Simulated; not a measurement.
The geometry is COD entry 9009187, unchecked; take it as a test cell. It differs from other determinations.

ThTeO: DFT, PBE, PAW with the program's default frozen-core files, scalar-relativistic.

```yaml
crystal:
  lattice:
    - [4.118, 0.0, 0.0]
    - [0.0, 4.118, 0.0]
    - [0.0, 0.0, 7.549]
  atoms:
    - { symbol: Th, position: [0.0, 0.5, 0.18] }
    - { symbol: Th, position: [0.5, 0.0, 0.82] }
    - { symbol: Te, position: [0.0, 0.5, 0.63] }
    - { symbol: Te, position: [0.5, 0.0, 0.37] }
    - { symbol: O, position: [0.0, 0.0, 0.0] }
    - { symbol: O, position: [0.5, 0.5, 0.0] }
kpoints:
  mp_grid: { grid: [6, 6, 3] }
  band_path:
    path:
      - [0.0, 0.0, 0.0]
      - [0.0, 0.5, 0.0]
      - [0.5, 0.5, 0.0]
      - [0.0, 0.0, 0.0]
      - [0.0, 0.0, 0.5]
      - [0.0, 0.5, 0.5]
      - [0.5, 0.5, 0.5]
      - [0.0, 0.0, 0.5]
      - [0.0, 0.5, 0.0]
    npoints: 8
scf:
  occupations: { method: fermi_dirac, width: 0.01 }
hamiltonian:
  xc: pbe
  pseudopotentials: { kind: paw }
output:
  forces: true
  stress: true
  eigenvalues: true
  efg: { contact_densities: true }
  populations: true
  bader: true
  dos: { projected: true, de: 0.2, e_range: [-14, 8] }
```

Output:

```
Th: projections on atomic orbitals take those of the free atom [Xe 4f14 5d10] 5f0 6s2 6p6 6d2 7s2, of charge +0.00 (hamiltonian.pseudopotentials.projection_atoms); the dataset's partial waves leave at most 9.8e-5 of an orbital's norm unspanned inside its sphere
Te, Th: output.efg is read without spin–orbit coupling, which moves field gradients at and beside such atoms by some per cent and up to a factor of two; PAW files take it under magnetization.noncollinear and magnetization.spin_orbit
Engine: dft
Pseudopotentials: kind: paw
Pseudopotential: Th, paw, valence charge 12, recommended cutoff 420 eV (normal)
Pseudopotential: Te, paw, valence charge 16, recommended cutoff 420 eV (normal)
Pseudopotential: O, paw, valence charge 6, recommended cutoff 420 eV (normal)
Functional definition: PBE
  parameter kappa = 0.804
  parameter beta = 0.06672455060314922
  exchange = pbe_x(kappa = kappa, mu = beta*pi^2/3)
  correlation = pbe_c(beta = beta)
Crystal: 6 atoms, lattice volume = 128.015 Å³
Basis set: ecut = 420 eV, 2473 PW (Γ), exchange–correlation on 60×60×108 points (8 copies of the dense FFT grid, shifted against one another)
Bands: 41, of which v1, the nominal top of the filled ones, is band 34 counted from 1 (33 counted from 0)
Symmetry: 16 space group operations
Space group: P4/nmm (ITA 129), of the structure as read, at distance tolerance 5.0e-5 Å
k-points: 20 of 108
Non-local potential: Th, projectors of the file, l = 0: 3, l = 1: 2, l = 2: 2, l = 3: 3
Non-local potential: Te, projectors of the file, l = 0: 2, l = 1: 2, l = 2: 2, l = 3: 2
Non-local potential: O, projectors of the file, l = 0: 2, l = 1: 2, l = 2: 1
PAW form: soft (Blöchl's): semilocal exchange-correlation on the pseudo side does not see the compensation charge
PAW one-centre angular grid: Th, 590 points (default); XC on 64 Gauss nodes
PAW one-centre angular grid: Te, 590 points (default); XC on 64 Gauss nodes
PAW one-centre angular grid: O, 110 points (default); XC on 64 Gauss nodes
Initial density: superposition of atomic densities (neutral atoms: chi_scale 0, normalization atom), corrected by the library's trained network
Initial wavefunctions: pseudopotential atomic-orbital guess
Functional: x = pbe(κ = 0.804, μ = 0.2195149727645171), c = pbe(β = 0.06672455060314922)
SCF iter   1: F=—  HF=-41572.700658 eV  |F-HF|=—  |Δ(HF+E_count)|=         —  Δρ=4.95e-3  dr2=9.47e-3  ethr=1.77e-3  ⟨swp⟩=7.1  Hψ=3566  notcnv=0
preconditioner: auto → Resta (q_TF=auto, 2.455 Å⁻¹)  ε∞=4.7  [insulator: Δε(μ)=0.235 eV  Ē_g=11.361 eV  σ=0.010 eV  W_gap=0.57  n_scr=36 (ndim 8)  ℏωp=21.8 eV  f_vac=0.000  D(μ)=1.12/eV (n_scr^D=2)  ε∞_Penn≈4.7]
SCF iter   2: F=—  HF=-41572.708508 eV  |F-HF|=—  |Δ(HF+E_count)|=   7.85e-3  Δρ=2.77e-3  dr2=2.82e-3  ethr=1.39e-5  ⟨swp⟩=3.9  Hψ=1869  notcnv=0  defer=38
SCF iter   3: F=—  HF=-41572.712923 eV  |F-HF|=—  |Δ(HF+E_count)|=   4.41e-3  Δρ=1.29e-3  dr2=1.77e-3  ethr=4.15e-6  ⟨swp⟩=2.8  Hψ=1393  notcnv=0  defer=38
SCF iter   4: F=—  HF=-41572.712758 eV  |F-HF|=—  |Δ(HF+E_count)|=   1.64e-4  Δρ=1.59e-4  dr2=2.67e-5  ethr=2.61e-6  ⟨swp⟩=2.0  Hψ=1299  notcnv=0  defer=38
SCF iter   5: F=—  HF=-41572.712677 eV  |F-HF|=—  |Δ(HF+E_count)|=   8.16e-5  Δρ=7.38e-5  dr2=3.97e-6  ethr=3.92e-8  ⟨swp⟩=2.0  Hψ=1425  notcnv=0  defer=38
SCF iter   6: F=—  HF=-41572.712681 eV  |F-HF|=—  |Δ(HF+E_count)|=   3.84e-6  Δρ=2.04e-5  dr2=4.55e-7  ethr=5.84e-9  ⟨swp⟩=2.0  Hψ=1426  notcnv=0  defer=38
SCF iter   7: F=-41572.712681 eV  HF=-41572.712681 eV  |F-HF|=3.73e-8  |Δ(HF+E_count)|=   2.33e-7  Δρ=7.61e-6  dr2=8.56e-8  ethr=1.47e-10  ⟨swp⟩=11.9  Hψ=3929  notcnv=0
SCF 1 converged in 7 iterations: F = -41572.712681 eV  dr2 = 8.56e-8
  greatest PAW one-centre occupation: 0.998 electrons in one spin orbital (limit 2), on the Te atom at site 3 (counted from 0), in its partial waves of l = 2
NSCF: frozen V_eff on 65 k-points
SCF converged after 7 iterations
Free energy (F): -41572.712681 eV
Harris-Foulkes:  -41572.712681 eV  (|F-HF|=3.73e-8)
Internal energy: -41572.712352 eV  (E = F + TS)
E sigma→0 (E₀):  -41572.712517 eV
Entropy (-TS):   -0.000329 eV (-0.055 meV/atom)
Fermi energy:    13.995927 eV
--- Per-component energies (eV) ---
  E_band       = -349.543445
  E_kinetic    = 1167.658164
  E_local      = -3284.667949  (includes V_loc(G=0)·N_el)
  E_nonlocal   = -206.249139
  E_hartree    = 1828.530300
  E_xc         = -1177.966448
  E_vxc        = -757.047750  (∫ρ·V_xc dr)
  E_paw        = -33739.112931  (= ΣΔE_a)
  E_vpaw       = -926.318971  (= ΣTr[D̂ρ^β])
  E_aug_tail   = 0.004514  (compensation charges beyond the density's cutoff)
  E_ewald      = -6160.908864
  E_smearing   = -0.000329  (= −TS)
  E_closure    = 0.000000  (closes the sum)
  Σ components = -41572.712681   (vs F -41572.712681, Δ=0.00e0)
--- Forces (eV/Å), atoms counted from 1 ---
  atom   1  Th     0.00000000     0.00000000    -1.37679686
  atom   2  Th     0.00000000     0.00000000     1.37679686
  atom   3  Te     0.00000000     0.00000000    -0.07835182
  atom   4  Te     0.00000000     0.00000000     0.07835182
  atom   5  O      0.00000000     0.00000000     0.00000000
  atom   6  O      0.00000000     0.00000000    -0.00000000
  max |Σ_I F_I| component: 1.39e-17 eV/Å
--- Stress (GPa, compression-positive) ---
        1.323320       0.000000       0.000000
        0.000000       1.323320       0.000000
        0.000000       0.000000       0.461385
  P = ⅓ Tr σ = 1.0360 GPa (10.360 kbar)
--- PAW observables at the nuclei: V_zz in 10²¹ V/m², potentials from the cell's mean, atoms counted from 1 ---
  atom   1  Th V_zz =   +13.165822   η = 0.0000   by run symmetry: allowed
            electrostatic potential = -20418.930551 V   contact ρ = 31074645.056969 e/Å³
  atom   2  Th V_zz =   +13.165822   η = 0.0000   by run symmetry: allowed
            electrostatic potential = -20418.930551 V   contact ρ = 31074645.056969 e/Å³
  atom   3  Te V_zz =    -3.787815   η = 0.0000   by run symmetry: allowed
            electrostatic potential = -8655.209660 V   contact ρ = 1468714.154630 e/Å³
  atom   4  Te V_zz =    -3.787815   η = 0.0000   by run symmetry: allowed
            electrostatic potential = -8655.209660 V   contact ρ = 1468714.154630 e/Å³
  atom   5  O  V_zz =    +0.751853   η = 0.0000   by run symmetry: allowed
            electrostatic potential = -630.922307 V   contact ρ = 2157.857518 e/Å³
  atom   6  O  V_zz =    +0.751853   η = 0.0000   by run symmetry: allowed
            electrostatic potential = -630.922307 V   contact ρ = 2157.857518 e/Å³
--- Band table (eV; the first three rows and the last of 20) ---
  k-point 0: bands = ["-25.6836", "-25.6251", "-22.3467", "-22.3336", "-22.3332", "-22.3262", "-22.3254", "-22.3254", "-22.3192", "-22.3141", "-22.3141", "-22.3124", "-6.4490", "-4.7074", "-3.7258", "-3.7258", "-3.5187", "-3.4102", "-3.4102", "-2.2288", "2.2462", "3.5382", "8.5604", "8.5775", "8.6022", "8.6022", "9.9839", "9.9839", "10.1751", "11.6054", "11.6054", "13.2657", "13.9779", "13.9931", "13.9931", "15.0554", "15.6488", "15.8265", "16.0271", "16.0271", "16.1573"]
  k-point 1: bands = ["-25.6835", "-25.6252", "-22.3467", "-22.3336", "-22.3332", "-22.3262", "-22.3254", "-22.3254", "-22.3193", "-22.3141", "-22.3141", "-22.3123", "-6.4398", "-4.7074", "-3.7212", "-3.7212", "-3.6103", "-3.4153", "-3.4153", "-2.1050", "2.1362", "3.6817", "8.0075", "8.5544", "8.6395", "8.6395", "9.8676", "9.8676", "11.0273", "11.8351", "11.8351", "12.6132", "13.6812", "13.6812", "14.2289", "14.7872", "15.8403", "15.8896", "16.0970", "16.1888", "16.1888"]
  k-point 2: bands = ["-25.6754", "-25.6247", "-22.3466", "-22.3360", "-22.3323", "-22.3262", "-22.3245", "-22.3234", "-22.3185", "-22.3150", "-22.3143", "-22.3123", "-6.4458", "-5.2041", "-3.6909", "-3.6037", "-3.5299", "-3.4163", "-3.2839", "-2.0550", "2.3388", "3.6239", "8.4341", "8.6603", "8.6697", "8.7382", "9.7980", "9.8409", "10.6819", "11.0862", "11.5695", "12.8988", "13.3275", "13.5117", "14.6156", "15.4003", "15.5124", "15.9809", "16.0197", "16.0430", "16.1351"]
  k-point 19: bands = ["-25.6201", "-25.6201", "-22.3399", "-22.3399", "-22.3275", "-22.3275", "-22.3252", "-22.3252", "-22.3142", "-22.3142", "-22.3136", "-22.3136", "-6.5016", "-6.5016", "-3.8138", "-3.8138", "-3.7431", "-3.7431", "-1.7813", "-1.7813", "3.2670", "3.2670", "8.2159", "8.2159", "9.3350", "9.3350", "10.0635", "10.0635", "10.1276", "10.1276", "11.7471", "11.7471", "12.1007", "12.1007", "15.8071", "15.8071", "16.0364", "16.0364", "16.0701", "16.0701", "16.3637"]
--- Löwdin populations: 6 sites ---
  site symbol       q [e]
     0     Th     11.3669
     1     Th     11.3669
     2     Te     16.0324
     3     Te     16.0324
     4      O      6.5209
     5      O      6.5209
  spilling = 0.002346 (of n_electrons = 68.000000)
--- Bader charges: 6 sites ---
  site symbol  charge [e]  shift [e]
     0     Th      2.2895     0.0001
     1     Th      2.2895     0.0001
     2     Te     -0.9572     0.0000
     3     Te     -0.9572     0.0000
     4      O     -1.3323     0.0001
     5      O     -1.3323     0.0001
  estimated error of the sums over rays = 5.7e-4 e
```

populations.tsv:

```
# site	symbol	l	j	q
# orbitals = lowdin
# n_electrons = 68.000000
# spilling = 0.002346
# projection_atom_Th: [Xe 4f14 5d10] 5f0 6s2 6p6 6d2 7s2
0	Th	0_6S	-	1.952189
0	Th	0_7S	-	0.482390
0	Th	1_6P	-	5.966134
0	Th	2_6D	-	2.260580
0	Th	3_5F	-	0.705612
1	Th	0_6S	-	1.952189
1	Th	0_7S	-	0.482390
1	Th	1_6P	-	5.966134
1	Th	2_6D	-	2.260580
1	Th	3_5F	-	0.705612
2	Te	0_5S	-	1.699623
2	Te	1_5P	-	4.336665
2	Te	2_4D	-	9.996096
3	Te	0_5S	-	1.699623
3	Te	1_5P	-	4.336665
3	Te	2_4D	-	9.996096
4	O	0_2S	-	1.698949
4	O	1_2P	-	4.821982
5	O	0_2S	-	1.698949
5	O	1_2P	-	4.821982
```

bader_charges.tsv:

```
# site	symbol	x_ang	y_ang	z_ang	partial_charge_e	electrons	volume_ang3	relative_density_drop	shared_charge_e	partial_wave_shift_e
# quadrature_error_electrons = 5.7e-4
0	Th	0.0000	2.0590	1.3588	2.28950	87.71050	19.67	-	2.28950	0.00006
1	Th	2.0590	0.0000	6.1902	2.28949	87.71051	19.67	-	2.28949	0.00006
2	Te	0.0000	2.0590	4.7559	-0.95720	52.95720	31.79	-	-0.95720	0.00000
3	Te	2.0590	0.0000	2.7931	-0.95721	52.95721	31.79	-	-0.95721	0.00000
4	O	0.0000	0.0000	0.0000	-1.33229	9.33229	12.55	-	-1.33229	0.00006
5	O	2.0590	2.0590	0.0000	-1.33229	9.33229	12.55	-	-1.33229	0.00006
```

Run time: the run behind this (6 atoms in its input) took 25 s of wall time on 2 threads (processor not recorded). The program was a development build.
